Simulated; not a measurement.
# Rh (P6_3/mmc): further runs, part 2 of 2

Earlier steps stand in the parts before.

## 5. Single point, LDA, 13.44 Å³/atom (volume scaled by 0.94)

input.yaml reads:

```yaml
crystal:
  lattice:
    - [2.6752291329, 0.0, 0.0]
    - [-1.3376145665, 2.3168163901, 0.0]
    - [0.0, 0.0, 4.338086307]
  atoms:
    - { symbol: Rh, position: [0.3333333333, 0.6666666667, 0.25] }
    - { symbol: Rh, position: [0.6666666667, 0.3333333333, 0.75] }
kpoints:
  mp_grid: { grid: [11, 11, 6] }
scf:
  occupations: { method: fermi_dirac, width: 0.05 }
hamiltonian:
  xc: lda
  pseudopotentials: { kind: all_electron, lapw: { basis_error: 0.001 } }
output:
  forces: true
  stress: true
  eigenvalues: true
```

Potentials or basis: all-electron LAPW, scalar-relativistic.

Started as:

```console
$ dft run input.yaml --threads 1 --pin off --max-ram 3072MiB --backend cpu --events-out ev --progress --plain --runs-dir out
```

Standard output:

```text
Warning: RAYON_NUM_THREADS=1 ignored (pool sized by the plan → 1); use --threads N
LAPW: plane waves up to 8.611 Å⁻¹, error target 1.0e-3 eV per atom; small_component_spin mean_spin; Rh in spheres of 1.331 Å, 27 of its electrons in bands, Dirac shells [] (how accurate: hamiltonian.pseudopotentials.lapw.basis_error, Limitations)
Engine: dft, x86_64-unknown-linux-gnu
Pseudopotentials: kind: all_electron
Pseudopotential: Rh, LAPW, valence charge 27, lapw/all_electron/scalar/gaussian/Rh, Koelling and Harmon's equation, gaussian nucleus
Functional definition: SPW92
  exchange = slater_x
  correlation = pw_c
Crystal: 2 atoms, lattice volume = 26.888 Å³
Basis set: ecut = 282.4920215891769 eV, 287 PW (Γ), exchange–correlation at level 2
Bands: 33, of which v1, the nominal top of the filled ones, is band 27 counted from 1 (26 counted from 0)
Symmetry: 24 space group operations
Space group: P63/mmc (ITA 194), of the structure as read, at distance tolerance 3.0e-5 Å
k-points: 64 of 726
[... 24 lines left out ...]
  E_band       = -5526.550901
  E_kinetic    = 270903.939570
  E_xc         = -7309.893516
  E_electrostatic = -523720.332600  (all electrons and nuclei)
  E_smearing   = -0.027161  (= −TS)
  E_closure    = 0.000000  (closes the sum)
  E_atoms      = -260108.953288  (free atoms, spherical and without spin; not in F)
  Σ components = -260126.313708   (vs F -260126.313708, Δ=0.00e0)
  Basis errors (estimates in eV, not in F): energy 2.0e-4 per atom: plane waves 1.9e-4 (9.6e-5 summed), levels above the bands 4.4e-99, relativity 4.6e-9, radial functions 1.1e-5, core shells 4.3e-7; eigenvalues (radial functions only) 4.2e-6; not estimated: angular momenta, meshes, grids; target (lapw.basis_error) 1.0e-3; muffin-tin radii Rh 1.331 Å
--- Forces (eV/Å), atoms counted from 1 ---
  atom   1  Rh     0.00000000    -0.00000000     0.00000000
  atom   2  Rh    -0.00000000     0.00000000     0.00000000
  max |Σ_I F_I| component: 2.31e-18 eV/Å
--- Stress (GPa, compression-positive) ---
       -3.420396      -0.000000       0.000000
       -0.000000      -3.420396       0.000000
        0.000000       0.000000      -4.655203
  P = ⅓ Tr σ = -3.8320 GPa (-38.320 kbar)
--- Band table (eV; the first three rows and the last of 64) ---
  k-point 0: bands = ["-272.1467", "-272.1467", "-272.1383", "-272.1383", "-272.1383", "-272.1383", "-272.1340", "-272.1340", "-272.1340", "-272.1340", "-53.8001", "-53.6701", "-22.1175", "-21.4065", "-21.4065", "-21.3007", "-21.2915", "-21.2915", "16.7410", "18.5997", "21.7975", "21.8899", "21.8899", "22.4341", "22.4341", "23.0881", "23.0881", "25.2139", "25.2139", "25.6786", "33.7913", "40.7727", "42.8690"]
  k-point 1: bands = ["-272.1467", "-272.1467", "-272.1383", "-272.1383", "-272.1383", "-272.1383", "-272.1340", "-272.1340", "-272.1340", "-272.1340", "-53.7915", "-53.6789", "-22.0646", "-21.3989", "-21.3989", "-21.3573", "-21.2993", "-21.2993", "17.0273", "18.6750", "21.6868", "21.7856", "21.7856", "22.3050", "22.3050", "23.3865", "23.3865", "24.6957", "25.1935", "25.1935", "35.1154", "40.3070", "42.9098"]
  k-point 2: bands = ["-272.1467", "-272.1467", "-272.1383", "-272.1383", "-272.1383", "-272.1383", "-272.1340", "-272.1340", "-272.1340", "-272.1340", "-53.7679", "-53.7029", "-21.9187", "-21.5105", "-21.3779", "-21.3779", "-21.3204", "-21.3204", "17.7878", "18.8016", "21.4845", "21.6973", "21.6973", "22.0262", "22.0262", "22.9170", "24.0012", "24.0012", "25.0318", "25.0318", "37.8754", "39.9467", "41.8535"]
  k-point 63: bands = ["-272.1467", "-272.1467", "-272.1383", "-272.1383", "-272.1383", "-272.1383", "-272.1340", "-272.1340", "-272.1340", "-272.1340", "-53.6446", "-53.6446", "-21.9549", "-21.9549", "-21.7425", "-21.7425", "-21.4472", "-21.4472", "19.8349", "19.8349", "20.6759", "20.6759", "21.7829", "21.7829", "23.2113", "23.2113", "25.3257", "25.3257", "32.0013", "32.0013", "34.9146", "34.9146", "36.2628"]
```

It took 20 s on 1 thread of Intel Xeon at 2.70GHz, shared host; peak memory 0.39 GiB.

What came out:

- Free energy: -260126.3137 eV
- Pressure: -3.8 GPa
- Band gap on the k mesh: none (metal or under the smearing width)

## 6. Single point, LDA, 13.73 Å³/atom (volume scaled by 0.96)

Edit input.yaml of step 5 so:

```diff
@@ -2,5 +2,5 @@
   lattice:
-    - [2.6752291329, 0.0, 0.0]
-    - [-1.3376145665, 2.3168163901, 0.0]
-    - [0.0, 0.0, 4.338086307]
+    - [2.6940693954, 0.0, 0.0]
+    - [-1.3470346977, 2.3331325361, 0.0]
+    - [0.0, 0.0, 4.3686372171]
   atoms:
```

Potentials or basis: all-electron LAPW, scalar-relativistic.

Started as:

```console
$ dft run input.yaml --threads 1 --pin off --max-ram 3072MiB --backend cpu --events-out ev --progress --plain --runs-dir out
```

It took 26 s on 1 thread of Intel Xeon at 2.70GHz, shared host; peak memory 0.39 GiB.

It converged, with:

```yaml
Free_energy: -260126.2893 eV
Pressure: -9.7 GPa
Band_gap_on_the_k_mesh: none (metal or under the smearing width)
```

## 7. Single point, LDA, 14.02 Å³/atom (volume scaled by 0.98)

Edit input.yaml of step 6 so:

```diff
@@ -2,5 +2,5 @@
   lattice:
-    - [2.6940693954, 0.0, 0.0]
-    - [-1.3470346977, 2.3331325361, 0.0]
-    - [0.0, 0.0, 4.3686372171]
+    - [2.7126497715, 0.0, 0.0]
+    - [-1.3563248858, 2.3492236138, 0.0]
+    - [0.0, 0.0, 4.3987667018]
   atoms:
```

Started as:

```console
$ dft run input.yaml --threads 1 --pin off --max-ram 3072MiB --backend cpu --events-out ev --progress --plain --runs-dir out
```

Wall time 24 s (1 thread of Intel Xeon at 2.70GHz, shared host); peak memory 0.39 GiB.

Results (log left out):

```
Free energy            : -260126.2452 eV
Pressure               : -14.9 GPa
Band gap on the k mesh : none (metal or under the smearing width)
```

## 8. Single point, LDA, 14.30 Å³/atom

Edit input.yaml of step 7 so:

```diff
@@ -2,5 +2,5 @@
   lattice:
-    - [2.7126497715, 0.0, 0.0]
-    - [-1.3563248858, 2.3492236138, 0.0]
-    - [0.0, 0.0, 4.3987667018]
+    - [2.7309790422, 0.0, 0.0]
+    - [-1.3654895211, 2.3650972278, 0.0]
+    - [0.0, 0.0, 4.428489]
   atoms:
```

Started as:

```console
$ dft run input.yaml --threads 1 --pin off --max-ram 3072MiB --backend cpu --events-out ev --progress --plain --runs-dir out
```

Run time: 27 s. Hardware: 1 thread of Intel Xeon at 2.70GHz, shared host; peak memory 0.39 GiB.

The run converged. Its results:

| Quantity | Value |
| --- | --- |
| Free energy | -260126.1838 eV |
| Pressure | -19.4 GPa |
| Band gap on the k mesh | none (metal or under the smearing width) |

## 9. Single point, LDA, 14.59 Å³/atom (volume scaled by 1.02)

Edit input.yaml of step 8 so:

```diff
@@ -2,5 +2,5 @@
   lattice:
-    - [2.7309790422, 0.0, 0.0]
-    - [-1.3654895211, 2.3650972278, 0.0]
-    - [0.0, 0.0, 4.428489]
+    - [2.7490655232, 0.0, 0.0]
+    - [-1.3745327616, 2.3807605798, 0.0]
+    - [0.0, 0.0, 4.4578175964]
   atoms:
```

Potentials or basis: all-electron LAPW, scalar-relativistic.

Started as:

```console
$ dft run input.yaml --threads 1 --pin off --max-ram 3072MiB --backend cpu --events-out ev --progress --plain --runs-dir out
```

Run time: 26 s. Hardware: 1 thread of Intel Xeon at 2.70GHz, shared host; peak memory 0.39 GiB.

The run converged. Its results:

```yaml
Free_energy: -260126.1074 eV
Pressure: -23.3 GPa
Band_gap_on_the_k_mesh: none (metal or under the smearing width)
```

## 10. Single point, LDA, 14.87 Å³/atom (volume scaled by 1.04)

Edit input.yaml of step 9 so:

```diff
@@ -2,5 +2,5 @@
   lattice:
-    - [2.7490655232, 0.0, 0.0]
-    - [-1.3745327616, 2.3807605798, 0.0]
-    - [0.0, 0.0, 4.4578175964]
+    - [2.7669170982, 0.0, 0.0]
+    - [-1.3834585491, 2.3962204973, 0.0]
+    - [0.0, 0.0, 4.4867652751]
   atoms:
```

Started as:

```console
$ dft run input.yaml --threads 1 --pin off --max-ram 3072MiB --backend cpu --events-out ev --progress --plain --runs-dir out
```

It took 27 s on 1 thread of Intel Xeon at 2.70GHz, shared host; peak memory 0.39 GiB.

It converged, with:

| Item | Value |
| --- | --- |
| Free energy | -260126.0179 eV |
| Pressure | -26.7 GPa |
| Band gap on the k mesh | none (metal or under the smearing width) |

## 11. Single point, LDA, 15.16 Å³/atom (volume scaled by 1.06)

Edit input.yaml of step 10 so:

```diff
@@ -2,5 +2,5 @@
   lattice:
-    - [2.7669170982, 0.0, 0.0]
-    - [-1.3834585491, 2.3962204973, 0.0]
-    - [0.0, 0.0, 4.4867652751]
+    - [2.7845412492, 0.0, 0.0]
+    - [-1.3922706246, 2.4114834597, 0.0]
+    - [0.0, 0.0, 4.5153441684]
   atoms:
```

Started as:

```console
$ dft run input.yaml --threads 1 --pin off --max-ram 3072MiB --backend cpu --events-out ev --progress --plain --runs-dir out
```

Run time: 29 s. Hardware: 1 thread of Intel Xeon at 2.70GHz, shared host; peak memory 0.39 GiB.

Results (log left out):

```
Free energy            : -260125.9169 eV
Pressure               : -29.7 GPa
Band gap on the k mesh : none (metal or under the smearing width)
```

## 12. Equation of state, LDA

Potentials or basis: all-electron LAPW, scalar-relativistic.

No new run: the results of the series are fitted here.

What came out:

- Equilibrium volume: 13.28 Å³/atom (rough: see the caveat)
- Bulk modulus at fixed shape and positions: 316 GPa (rough)

Energy against volume, from the lowest point:
| volume (Å³/atom) | energy (meV/atom) |
| --- | --- |
| 13.444 | 0.00 |
| 13.730 | 12.21 |
| 14.016 | 34.27 |
| 14.302 | 64.94 |
| 14.588 | 103.14 |
| 14.874 | 147.91 |
| 15.160 | 198.39 |

Caveat: the minimum lies near or beyond the end of the volumes run; the cell was scaled at fixed shape and fractional positions, which overstates the stiffness of a crystal with free parameters, most of all of layers and chains.

## 13. Overview

| task | level | cutoff (eV) | pressure (GPa) |
| --- | --- | --- | --- |
| band structure | PBE | 270 | -3.5 |
| band structure | LDA | 270 | -19.4 |
| band structure | PBEsol | 270 | -13.7 |
| equation of state | LDA | - | - |

Alike in all rows: potentials or basis all-electron LAPW, scalar-relativistic; no spin polarisation; cell as given; k mesh 11 × 11 × 6; smearing fermi-dirac 0.05 eV; basis error allowed 0.001 eV/atom.

The pressure there spans -19.4 GPa (LDA) to -3.5 GPa (PBE); a positive pressure means that this level wants a larger cell, a negative one a smaller.

Caveats: the minimum lies near or beyond the end of the volumes run (some runs); the cell was scaled at fixed shape and fractional positions, which overstates the stiffness of a crystal with free parameters, most of all of layers and chains (some runs).

Compare energies only between runs with the same functional and basis.
